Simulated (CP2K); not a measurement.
Ag:

```
Ag
1.0
     2.88888    0.00000    0.00000
     1.44444    2.50185    0.00000
     1.44444    0.83395    2.35876
Ag
1
Direct
  0.00000 0.00000 0.00000
```

| Property | Result |
| --- | --- |
| Program | CP2K 2026.2 |
| Task | relaxation of cell and atoms |
| Functional | revPBE |
| Potentials or basis | POTENTIAL_UZH Ag GTH-PBE-q11; TZVP-MOLOPT-PBE-GTH basis |
| Density cutoff | 6123 eV |
| k mesh | 11 × 11 × 11 |
| Occupations | fermi-dirac, width 0.05 eV |
| Spin | no spin polarisation |

At the start: pressure 6.3 GPa; volume 17.05 Å³/atom.

Problem. Where does the relaxation end?

Solution. Over 6 steps the energy falls by 20.5 meV/atom and the volume is 18.20 Å³/atom (+6.7 %); space group R-3m (No. 166, to 0.05 Å).

The path:
| step | energy change (eV) | largest force (eV/Å) | volume (Å³) |
| --- | --- | --- | --- |
| 1 | 0.0000 | 0.0000 | 17.05 |
| 2 | -0.0021 | 0.0000 | 17.10 |
| 3 | -0.0202 | 0.0000 | 18.03 |
| 4 | -0.0205 | 0.0000 | 18.17 |
| 5 | -0.0205 | 0.0000 | 18.20 |
| 6 | -0.0205 | 0.0000 | 18.20 |

Final structure:
```xyz
1
Lattice="2.9385 0.0000 0.0000 1.4444 2.5592 0.0000 1.4444 0.8339 2.4196" Properties=species:S:1:pos:R:3 pbc="T T T"
Ag    0.0000    0.0000    0.0000
```

Caveat: the potentials were made for another functional, which shifts forces and pressure; the basis of atomic orbitals isn't converged, which shifts pressures, moduli and gaps; the run breaks the cell's symmetry a little.

The revPBE cell relaxation behind this took 9.5 min of wall time on one thread of Arm Neoverse V2. Launch command: `OMP_NUM_THREADS=1 cp2k.psmp -i ag_vcrelax.inp -o ag_vcrelax.out`. The host was shared with other jobs.
